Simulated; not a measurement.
## SnO2: Hf on a Sn site

Level of theory: PBE, no spin polarisation, scalar-relativistic; plane waves to 420 eV (PAW set soft_2), k-mesh 3×3×3.

The relaxed host crystal (Kohn–Sham gap 0.68 eV):

```
CELL_PARAMETERS angstrom
4.82719 0.00000 0.00000
0.00000 4.82719 0.00000
0.00000 0.00000 3.23815
ATOMIC_POSITIONS crystal
Sn 0.50000 0.50000 0.50000
Sn 0.00000 0.00000 0.00000
O 0.19342 0.80658 0.50000
O 0.80658 0.19342 0.50000
O 0.30658 0.30658 0.00000
O 0.69342 0.69342 0.00000
```

Supercell of 24 atoms, rows of the matrix [[-1,1,0],[-1,-1,0],[1,0,2]] times the cell vectors; Hf on a Sn site at (0.500, 0.500, 0.500) in fractions of the cell above. Atoms are relaxed at the host's cell. The cell loses 1 of its 8 Sn, so this is a heavily doped crystal.

Distances from the Hf atom (Å), by shell of the perfect crystal:

| shell | perfect crystal | relaxed, charge 0 |
| --- | --- | --- |
| 6 O | 2.09 | 2.10 |

```tsv
charge	gap of the cell on the mesh (eV)	carriers
0	1.19	none in the bands
```

On this mesh the host's own supercell has a gap of 0.68 eV.

Formation energy of the neutral defect: -5.25 eV, taking atoms from and to the elements' standard states (no corrections for gases), so it belongs to those chemical potentials alone.

A negative value doesn't mean that the atoms enter by themselves: with the elements as reservoirs, compounds of them would form first.

Relaxed cell at charge 0:

```
SnO2 Hf_Sn charge 0
1.0
    -4.8272    4.8272    0.0000
    -4.8272   -4.8272    0.0000
     4.8272    0.0000    6.4763
Hf Sn O
1 7 16
Direct
  0.6250 0.1250 0.2500
  0.8755 0.3755 0.7509
  0.1250 0.6250 0.2500
  0.3745 0.8745 0.7491
  0.4991 0.4991 0.9982
  0.7509 0.7509 0.5018
  0.0006 0.0006 0.0012
  0.2494 0.2494 0.4988
  0.9313 0.1250 0.2500
  0.1801 0.3741 0.7483
  0.4321 0.6250 0.2500
  0.6818 0.8759 0.7517
  0.3187 0.1250 0.2500
  0.5682 0.3741 0.7483
  0.8179 0.6250 0.2500
  0.0699 0.8759 0.7517
  0.4996 0.1939 0.9992
  0.7504 0.4447 0.5008
  0.0004 0.6940 0.0008
  0.2496 0.9432 0.4992
  0.4996 0.8053 0.9992
  0.7504 0.0561 0.5008
  0.0004 0.3068 0.0008
  0.2496 0.5560 0.4992
```

Caveats: semilocal functionals make gaps too small, which shifts levels too; small supercell, so energies and levels can be off by tenths of an eV; the atoms kept the symmetry of the start, so a distorted state could lie lower.

Time and hardware: 4 of the runs behind this (inputs of 6 to 24 atoms) took 2.1 to 12 s of wall time each, on 8 threads of Arm Neoverse V1. For example: PBE single point (24 atoms), 2.1 s; PBE cell relaxation (6 atoms), 8.7 s; PBE relaxation (24 atoms), 12 s. Launch command: `dft run input.yaml --threads 8 --pin off --max-ram 16384MiB --backend cpu --events-out ev --progress --plain --runs-dir out`. Each time covers all that its run computed. The machines were shared with other jobs. The program was a development build.
